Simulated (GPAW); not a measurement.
Here is a GPAW 26.7.0 calculation.

run.py

```python
from ase.filters import FrechetCellFilter
from ase.io import read, write
from ase.optimize import BFGS
from ase.units import GPa
from gpaw import GPAW, PW, setup_paths

setup_paths.insert(0, '.')

atoms = read('POSCAR')

calc = GPAW(mode=PW(600),
            xc='GGA_X_PW91+GGA_C_PW91',
            kpts={'size': (6, 6, 3), 'gamma': True},
            occupations={'name': 'fermi-dirac', 'width': 0.05},
            nbands=24,
            convergence={'density': 1e-06, 'energy': 1e-06, 'eigenstates': 1e-10},
            maxiter=150,
            txt='gpaw.txt')
atoms.calc = calc
opt = BFGS(FrechetCellFilter(atoms, scalar_pressure=2 * GPa), trajectory='relax.traj', logfile='-')
done = opt.run(fmax=0.02, steps=60)
calc.write('gs.gpw')
write('result.traj', atoms)
print('Converged:', done)
print('Cell:', atoms.cell.cellpar().round(4))
print('Volume:', round(atoms.get_volume(), 4))
print(atoms.get_scaled_positions().round(5))
```

The input POSCAR:

```
SnS2
1.0
    3.6390000000      0.0000000000      0.0000000000
   -1.8195000000      3.1514664444      0.0000000000
    0.0000000000      0.0000000000      5.8680000000
Sn S
1 2
Direct
    0.0000000000      0.0000000000      0.0000000000
    0.6666666667      0.3333333333      0.7500000000
    0.3333333333      0.6666666667      0.2500000000
```

Potentials or basis: PAW data sets generated in the run's folder for this functional, pw.

Run with:

```sh
$ gpaw-setup -f GGA_X_PW91+GGA_C_PW91 S Sn
$ OMP_NUM_THREADS=1 python run.py
```

(1) Predict the space group after relaxing (to 0.05 Å).

(2) Predict the relaxed cell.

(3) Predict the band gap on the k mesh.

Answers

(1) P-3m1 (No. 164).

(2) a = 3.672 Å, b = 3.672 Å, c = 5.884 Å, α = 90.00°, β = 90.00°, γ = 120.00°.

(3) 1.34 eV, indirect (least direct gap 1.74 eV).

Caveat: the real-space grid changes only in steps as the cell moves; spin-orbit coupling is left out, which moves the levels of the heavy elements; an odd mesh through Γ misses points on the zone boundary, where band edges often lie; this functional lacks dispersion, which binds the layers, so the pressure and a relaxed spacing across them are unreliable.

Cost: the PW91 cell relaxation behind this (3 atoms in its input) needed 83 s (wall time) on one thread of Intel Xeon Platinum 8581C (Emerald Rapids). The host was shared, so the time is rough.
